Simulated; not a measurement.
**Response of TiRu to small distortions**

```
Ti Ru
1.0
     3.06700    0.00000    0.00000
     0.00000    3.06700    0.00000
     0.00000    0.00000    3.06700
Ti Ru
1 1
Direct
  0.50000 0.50000 0.50000
  0.00000 0.00000 0.00000
```

Atoms are numbered in the order listed.

The cell is COD entry 1527977, as deposited and not checked against the literature; nothing was relaxed.

These are results of DFT, PBE, all-electron LAPW, scalar-relativistic, not measurements.

Settings: a Γ-centred 12×12×12 k mesh, Fermi–Dirac smearing of 0.05 eV, basis error target 0.5 meV/atom, no spin polarisation.

The unchanged cell is at 3.09 GPa.

In a metal, stresses and small energies carry noise from the k mesh.

x, y and z are the Cartesian axes of the cell as listed; fractional coordinates follow a strain, and an engineering shear is twice the off-diagonal strain component.

(1) With this change (z strained by -3 % at fixed volume), what becomes of the energy and stress?

With xy engineering shear strain of -1.5 %: energy change under 1 meV/atom; stress change (xx, yy, zz, yz, xz, xy) 0.02, 0.02, 0.05, 0.00, 0.00, 1.34 GPa, compression positive.

(2) With this change (atom 1 (Ti) moved by (0.0000, 0.0000, 0.0800) Å), what becomes of the energy and stress and forces?

(3) What force constant does this one finite step give for Ti1 along its displacement (all its periodic images move with it)?

## Answers

(1) Energy change +20 meV/atom; stress change (xx, yy, zz, yz, xz, xy) -4.64, -4.64, 9.82, 0.00, 0.00, 0.00 GPa, compression positive.

(2) Energy change +10 meV/atom; stress change (xx, yy, zz, yz, xz, xy) 0.47, 0.47, 0.32, 0.00, 0.00, 0.00 GPa, compression positive; change of the force on Ti1 (0.000, 0.000, -0.484) eV/Å.

(3) k = −ΔF·u/|u|² = 6.05 eV/Å², so the force pulls the atom back.

Timing: 4 timed runs behind this (inputs of 2 atoms) needed 43 s to 1.8 min of wall time each, on one thread of Arm Neoverse V1 (where recorded). Some hosts were shared, so the times are rough. The program was a development build.
